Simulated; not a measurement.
An input and the part of its output that reports the observables at the nuclei.

The start is a structure deposited in the COD.

```yaml
crystal:
  lattice:
    - [4.3, 0.0, 0.0]
    - [-2.15, 3.7239092363, 0.0]
    - [0.0, 0.0, 7.02]
  atoms:
    - { symbol: Cd, position: [0.3333333333, 0.6666666667, 0.0] }
    - { symbol: Cd, position: [0.6666666667, 0.3333333333, 0.5] }
    - { symbol: Se, position: [0.3333333333, 0.6666666667, 0.385] }
    - { symbol: Se, position: [0.6666666667, 0.3333333333, 0.885] }
kpoints:
  mp_grid: { grid: [9, 9, 5] }
scf:
  occupations: { method: fermi_dirac, width: 0.01 }
hamiltonian:
  xc: r2scan
  pseudopotentials: { kind: paw }
output:
  forces: true
  stress: true
  populations: true
  efg: { contact_densities: true }
relax:
  f_tol: 0.02
  max_steps: 60
```

```sh
dft run input.yaml --threads 1 --pin off --max-ram 3072MiB --backend cpu --events-out ev --progress --plain --runs-dir out
```

The run relaxes the ions first, and the block belongs to the relaxed positions.

Of the output, the block on the nuclei alone is shown; the set-up, the SCF iterations, energies, forces and stress are cut. One atom of each set with nearly equal values is shown.

```
--- PAW observables at the nuclei: V_zz in 10²¹ V/m², potentials from the cell's mean, atoms counted from 1 ---
  atom   1  Cd V_zz =    +0.143702   η = 0.0000   by run symmetry: allowed
            electrostatic potential = -7704.015321 V   contact ρ = 1035220.891464 e/Å³
  atom   3  Se V_zz =    +0.282535   η = 0.0000   by run symmetry: allowed
            electrostatic potential = -4710.330049 V   contact ρ = 262651.890726 e/Å³
```

The relaxation (3 steps) took 3.6 min of wall time (3.6 min of CPU time) and 0.73 GiB at its peak, on 1 thread of Arm Neoverse N1 (aarch64; 36 cores open to the job, memory cap 3.0 GiB, no GPU), a shared host with a load of 0.8 a core.

Without spin–orbit coupling (the program notes it for Cd) the gradients can shift by some per cent, and by up to a factor of two, as the program warns.
